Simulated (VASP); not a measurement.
## TiPbO3: relaxation of cell and atoms with RPBE

Crystal: TiPbO3.

```
CELL_PARAMETERS angstrom
3.96905 0.00000 0.00000
0.00000 3.96905 0.00000
0.00000 0.00000 3.96905
ATOMIC_POSITIONS crystal
Pb 0.00000 0.00000 0.00000
Ti 0.50000 0.50000 0.50000
O 0.00000 0.50000 0.50000
O 0.50000 0.50000 0.00000
O 0.50000 0.00000 0.50000
```

Measurements of this composition are mostly on another form, of space group No. 99.

```
Program                : VASP 6.6.1
Task                   : relaxation of cell and atoms
Functional             : RPBE
Potentials or basis    : VASP PAW PBE potentials, release 64 (Pb_d, Ti_sv, O)
Cutoff                 : 600 eV
k mesh                 : 7 × 7 × 7
Occupations            : fermi-dirac, width 0.05 eV
Spin                   : no spin polarisation
Further INCAR settings : ALGO = Normal; EDIFF = 1e-06; IBRION = 2; EDIFFG = -0.02; NSW = 60; ISIF = 3
```

```json
{
 "Relaxed volume": "12.81 Å³/atom",
 "Relaxed cell": "a = 4.001 Å, b = 4.001 Å, c = 4.001 Å, α = 90.00°, β = 90.00°, γ = 90.00°",
 "Space group after relaxing (to 0.05 Å)": "Pm-3m (No. 221)",
 "Energy gained by relaxing": "3.8 meV/atom",
 "Ionic steps": "3",
 "Pressure after relaxing": "0.0 GPa",
 "Band gap on the k mesh": "1.87 eV, indirect (least direct gap 1.88 eV)"
}
```

Step by step:
```csv
step,energy change (eV),largest force (eV/Å),pressure (GPa),volume (Å³)
1,0.0000,0.0000,4.04,62.53
2,-0.0048,0.0000,-3.20,65.43
3,-0.0188,0.0000,-0.01,64.06
```

Final structure:
```cif
data_structure
_symmetry_space_group_name_H-M 'P 1'
_symmetry_Int_Tables_number 1
_cell_length_a 4.0012
_cell_length_b 4.0012
_cell_length_c 4.0012
_cell_angle_alpha 90.000
_cell_angle_beta 90.000
_cell_angle_gamma 90.000
_cell_volume 64.06
loop_
_atom_site_label
_atom_site_type_symbol
_atom_site_fract_x
_atom_site_fract_y
_atom_site_fract_z
_atom_site_occupancy
Pb1 Pb 0.00000 0.00000 0.00000 1
Ti1 Ti 0.50000 0.50000 0.50000 1
O1 O 0.00000 0.50000 0.50000 1
O2 O 0.50000 0.50000 0.00000 1
O3 O 0.50000 0.00000 0.50000 1
```

Levels at points of the mesh, in eV from the valence-band top:
```tsv
k point	band 20	band 21	band 22	band 23	band 24	band 25
(0.00, 0.00, 0.00)	-0.69	-0.69	-0.69	1.87	1.87	1.87
```

Wall time 64 s on 1 thread of Intel(R) Xeon(R) Platinum 8488C (Sapphire Rapids), on a shared host, peak memory 0.2 GiB.

Caveat: the PAW data sets were made with another functional, which shifts forces and pressure a little; spin-orbit coupling is left out, which as a rule narrows the gap of such compounds by several tenths of an eV; an odd mesh through Γ misses points on the zone boundary, where band edges often lie.
